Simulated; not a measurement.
## RbAu under changes of volume

One of the cells (34.410 Å³/atom); the others are scaled copies at fixed shape and fractional positions:

```xyz
2
Lattice="4.0980 0.0000 0.0000 0.0000 4.0980 0.0000 0.0000 0.0000 4.0980" Properties=species:S:1:pos:R:3 pbc="T T T"
Au    0.0000    0.0000    0.0000
Rb    2.0490    2.0490    2.0490
```

| Quantity | Value |
| --- | --- |
| Program | unnamed code |
| Functional | PBEsol |
| Potentials or basis | all-electron LAPW, scalar-relativistic |
| Cutoff | 142 eV (chosen from the basis error) |
| Basis error allowed | 0.0005 eV/atom |
| k mesh | 7 × 7 × 7 |
| Occupations | fermi-dirac, width 0.05 eV |
| Spin | no spin polarisation |

| volume (Å³/atom) | energy over the lowest point (meV/atom) | pressure (GPa) | gap on the mesh (eV) |
| --- | --- | --- | --- |
| 32.345 | 0.00 | 0.1 | 1.01 |
| 33.034 | 0.34 | -0.2 | 1.02 |
| 33.722 | 2.03 | -0.5 | 1.03 |
| 34.410 | 4.91 | -0.8 | 1.05 |
| 35.098 | 8.82 | -1.0 | 1.06 |
| 35.786 | ? | ? | ? |
| 36.475 | 19.29 | -1.4 | 1.09 |

**Question.** What does the run at 35.786 Å³/atom give?

**Answer.** Energy over the lowest point 13.65 meV/atom; pressure -1.2 GPa; gap on the mesh 1.07 eV.

Worked out: A Birch-Murnaghan fit of order 3 (a polynomial in V^(-2/3)) to the other rows has its minimum at 32.53 Å³/atom with B0 = V·E''(V) = 16.3 GPa and B' = 5.1. It gives 13.65 meV/atom at 35.786 Å³/atom, against the run's 13.65, and -dE/dV = -1.2 GPa, against -1.2. A straight line through the other rows of the gap, of slope 0.677 eV per unit of ln V, gives 1.07 eV, against the run's 1.07.

Energies are extrapolated to zero smearing.

Caveats: spin-orbit coupling is left out, which moves the levels of the heavy elements; an odd mesh through Γ misses points on the zone boundary, where band edges often lie.

Cost: 7 timed runs behind this (PBEsol single point; inputs of 2 atoms) took 6.9 to 7.1 s of wall time each (median 7 s), on one thread of Arm Neoverse V2. Launch command: `dft run input.yaml --threads 1 --pin off --max-ram 3072MiB --backend cpu --events-out ev --progress --plain --runs-dir out`. The hosts were shared, and the program was a development build.
